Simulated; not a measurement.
**SnO2 with La replacing Sn — gradients around a point defect**

Defect: La replacing Sn, cell charge -1, 36 atoms; a supercell of SnO2 (rutile type, P4_2/mnm) built from a measured structure from the Crystallography Open Database (COD), with the ions relaxed around the defect (PBE).

```cif
data_LaSn11O24
_symmetry_space_group_name_H-M 'Pmmm'
_symmetry_Int_Tables_number 47
_cell_length_a 6.7005
_cell_length_b 6.7005
_cell_length_c 9.5595
_cell_angle_alpha 90.000
_cell_angle_beta 90.000
_cell_angle_gamma 90.000
loop_
_atom_site_label
_atom_site_type_symbol
_atom_site_symmetry_multiplicity
_atom_site_Wyckoff_symbol
_atom_site_fract_x
_atom_site_fract_y
_atom_site_fract_z
La La 1 a 0.0000 0.0000 0.0000
Sn2 Sn 2 q 0.0000 0.0000 0.3386
Sn4 Sn 1 f 0.5000 0.5000 0.0000
Sn5 Sn 2 t 0.5000 0.5000 0.3346
Sn7 Sn 2 s 0.5000 0.0000 0.1685
Sn8 Sn 1 d 0.5000 0.0000 0.5000
Sn10 Sn 2 r 0.0000 0.5000 0.1721
Sn11 Sn 1 g 0.0000 0.5000 0.5000
O13 O 2 i 0.3227 0.0000 0.0000
O14 O 4 w 0.3065 0.0000 0.3347
O16 O 2 k 0.8077 0.5000 0.0000
O17 O 4 x 0.8012 0.5000 0.3383
O19 O 4 v 0.5000 0.3068 0.1676
O20 O 2 p 0.5000 0.3040 0.5000
O22 O 4 u 0.0000 0.7919 0.1901
O23 O 2 n 0.0000 0.8042 0.5000
```

One atom of each set is listed.

Method: Kohn–Sham DFT, PBE, plane waves and PAW, scalar-relativistic, 420 eV cutoff, Γ-centred 3×3×2 k-points, Fermi–Dirac smearing 0.01 eV, cell charge -1.

Conventions: |V_zz| ≥ |V_yy| ≥ |V_xx|, η = (V_xx − V_yy)/V_zz, C_Q = eQV_zz/h.

Moments used: Q(139La) = 206.0 mb; Q(17O) = -25.58 mb. A dash for C_Q marks nuclei without such a moment.

The last gradient column comes from a run on the pure host: its own cell of 6 atoms at the same lattice, PBE, 7×7×10 k-points, ions relaxed with PBE. Small differences can come from the two k-meshes. Its pressure is 11 GPa.

Task: What gradients do the nuclei at and around the defect feel?

Result: The run is not spin-polarised.

| site | atoms alike | distance (Å) | V_zz (10²¹ V/m²) | η | C_Q (MHz) | V_zz (η) in the pure host |
| --- | --- | --- | --- | --- | --- | --- |
| La | 1 | 0.00 | 24.0 | 0.49 | 120 | Sn 5.70 (0.53) |
| O13 | 2 | 2.16 | 9.65 | 0.05 | -5.97 | -10.59 (0.14) |
| O22 | 4 | 2.29 | 10.80 | 0.15 | -6.68 | -10.59 (0.14) |
| Sn2 | 2 | 3.24 | 5.64 | 0.07 | – | 5.70 (0.53) |
| O16 | 2 | 3.59 | -9.65 | 0.15 | 5.97 | -10.59 (0.14) |
| Sn7 | 2 | 3.72 | -10.05 | 0.28 | – | 5.70 (0.53) |
| Sn10 | 2 | 3.73 | -12.63 | 0.85 | – | 5.70 (0.53) |
| O14 | 4 | 3.80 | -10.39 | 0.07 | 6.42 | -10.59 (0.14) |
| O19 | 4 | 4.24 | -10.13 | 0.11 | 6.26 | -10.59 (0.14) |
| Sn4 | 1 | 4.74 | 5.81 | 0.84 | – | 5.70 (0.53) |
| O17 | 4 | 4.84 | -10.78 | 0.33 | 6.67 | -10.59 (0.14) |
| O23 | 2 | 4.96 | -9.54 | 0.40 | 5.90 | -10.59 (0.14) |
| Sn8 | 1 | 5.84 | 5.62 | 0.78 | – | 5.70 (0.53) |
| O20 | 2 | 6.18 | -10.51 | 0.17 | 6.50 | -10.59 (0.14) |

The nearest sites are listed, then the nearest (where missing) and the farthest of each element: 14 of 16 sites, with |V_zz| up to 6.94 on the others.

Against the pure host, among the host's own atoms, the gradient tensor moves most on Sn10 at 3.73 Å, by 11.30 along its most changed direction (V_zz from 5.70 to -12.63, now along another axis); on O20, the farthest listed (6.18 Å), it moves by 0.20. On O13, O22, Sn2, Sn7 and Sn10 the largest value lies along another axis than in the host, so the two V_zz can't be compared directly.

The impurity has 6 O at 2.16–2.29 Å.

The defect repeats with the cell of 36 atoms, so it feels its images. O16, Sn7, Sn10, O19, Sn4, O17 and O23 and others lie about as near to a second image as to the first, so V_zz and η there (zeros too) aren't those beside a lone defect. The relaxation keeps the site symmetry mmm of the start, so the impurity can't leave its site; a start off the site could end lower. A uniform background compensates the cell's charge. Without spin–orbit coupling (the program notes it for La and Sn) the gradients can shift by some per cent, and by up to a factor of two as the program warns. The cell keeps the host's lattice, and with the defect in it the PBE pressure is 18 GPa (in a charged cell this depends on the convention for the mean potential).

Of two timed runs behind this (inputs of 6 to 36 atoms), the shorter needed 38 s of wall time and the longer 4.6 min, on one thread of Arm Neoverse N1 or Arm Neoverse V1. Launch command: `dft run input.yaml --threads 1 --pin off --max-ram 3072MiB --backend cpu --events-out ev --progress --plain --runs-dir out`. The machines were shared with other jobs. The program was a development build.
